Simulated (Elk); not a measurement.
## Ce3Sn: levels along high-symmetry lines

```
Ce Sn
1.0
     4.92700    0.00000    0.00000
     0.00000    4.92700    0.00000
     0.00000    0.00000    4.92700
Ce Sn
3 1
Direct
  0.00000 0.50000 0.50000
  0.50000 0.00000 0.50000
  0.50000 0.50000 0.00000
  0.00000 0.00000 0.00000
```

Atom numbers follow the list: Ce1, Ce2, Ce3, Sn4.

The geometry is COD entry 1524382, unchecked; take it as a test cell.

Semilocal functionals without a Hubbard term describe localised f shells poorly; where the shell is localised, the real material differs.

Runs of this kind can end on a higher state of the open shell or of the magnetic order, so this needn't be the ground state of the method.

Spin–orbit coupling is left out, though it moves levels of the heavy atoms by tenths of an eV or more.

Method: DFT, PBE, all-electron APW+lo, Dirac cores, scalar-relativistic bands (Elk 11.2.3 with local patches).

Sampling and basis: a Γ-centred 6×6×6 k mesh, Fermi–Dirac smearing of 0.0816 eV, R·Kmax = 8 on the mean sphere radius, lmax = 10, spin-polarised from start moments Ce1 up, Ce2 up, Ce3 up, ending with a cell moment of 3.12 μB; no run of a second program bears this one out, and levels, gaps and moments can depend on Elk's basis and start.

Points in fractions of the reciprocal vectors of this cell: Γ (0, 0, 0), X (0, 0.5, 0), M (0.5, 0.5, 0), R (0.5, 0.5, 0.5). The path joins them by straight lines in the order Γ–X–M–Γ–R–X–R–M; legs that retrace an earlier one aren't tabulated. Energies are in eV from the Fermi level.

Question: Is there a gap?

Answer: none: bands cross the Fermi level, a metal.

Question: List the levels between -14 and 5.5 eV at the symmetry points.

Answer: 
Γ spin-up: -7.53, -2.84, -1.29 (×2), -1.17 (×3), -0.45 (×2), -0.44, -0.16, 0.20, 0.21, 0.22, 0.38, 0.38, 0.39, 0.44, 0.45, 0.45, 0.46, 0.48, 0.50 (×2), 0.52, 0.77, 0.77, 0.78, 1.49 (×2), 1.50, 2.86, 2.96 (×3), 5.29 (×2)
Γ spin-down: -7.48, -2.54, -1.04 (×2), -0.79 (×3), -0.24, -0.23 (×2), 0.57, 0.73 (×2), 0.74, 0.79, 0.79, 0.80, 0.92, 0.93, 0.94, 1.11 (×2), 1.11, 1.12, 1.13, 1.14, 1.24 (×2), 1.77, 1.77 (×2), 3.06, 3.20 (×3)
X spin-up: -6.63, -3.25, -1.51 (×2), -1.39, -0.92, -0.22, -0.10, -0.04, 0.17 (×2), 0.25, 0.26, 0.26, 0.34 (×2), 0.35, 0.39, 0.47, 0.47, 0.50, 0.51, 0.52, 0.56, 0.60 (×3), 1.06, 1.81, 2.00 (×2), 2.07, 2.83, 3.11 (×2), 3.48, 3.63
X spin-down: -6.60, -3.09, -1.34 (×2), -1.09, -0.46, 0.35, 0.42, 0.48, 0.58, 0.59, 0.61, 0.67, 0.68 (×2), 0.79, 0.85, 0.88, 0.89, 0.90, 0.99, 1.00, 1.01, 1.11, 1.12, 1.25, 1.32, 1.51, 2.11, 2.42 (×2), 2.43, 3.11, 3.45 (×2), 3.82, 3.90
M spin-up: -6.51, -2.23, -2.11 (×2), -0.50, -0.49, -0.29, -0.09, -0.08 (×2), 0.24, 0.25, 0.35, 0.40 (×2), 0.41 (×2), 0.42, 0.42, 0.45, 0.45 (×2), 0.47, 0.71, 0.76, 0.81, 0.83 (×2), 1.04, 2.06 (×2), 2.71, 2.76 (×2), 3.06, 3.26, 4.25, 4.28, 5.33
M spin-down: -6.49, -2.07, -1.95 (×2), -0.06, -0.06, 0.06, 0.52, 0.54, 0.55, 0.60, 0.64, 0.68, 0.75, 0.76, 0.78, 0.80, 0.83 (×2), 0.97, 1.14 (×2), 1.15, 1.18, 1.23, 1.24, 1.36, 1.38, 1.40, 2.50 (×2), 2.97, 3.06 (×2), 3.38, 3.53, 4.48, 4.66
R spin-up: -7.13, -1.40 (×3), -0.76 (×3), -0.08, -0.07 (×2), -0.04, 0.33 (×2), 0.41, 0.42, 0.43, 0.48, 0.48, 0.49, 0.70, 0.70, 0.72 (×2), 0.73 (×2), 0.74, 0.75, 0.93, 1.27 (×2), 1.27, 2.62 (×2), 2.63, 2.93, 3.73, 3.82 (×2)
R spin-down: -7.10, -0.99 (×3), -0.59 (×3), 0.36, 0.59 (×2), 0.61, 0.67 (×2), 0.82 (×2), 0.83, 1.00, 1.01, 1.01, 1.12, 1.13, 1.23, 1.24, 1.25, 1.26, 1.35, 1.36 (×2), 1.60 (×2), 1.60, 2.83 (×2), 2.84, 3.18, 4.03 (×2), 4.07

Timing: the Elk run behind this (4 atoms in its input) took 6.4 min on one thread (processor not recorded).
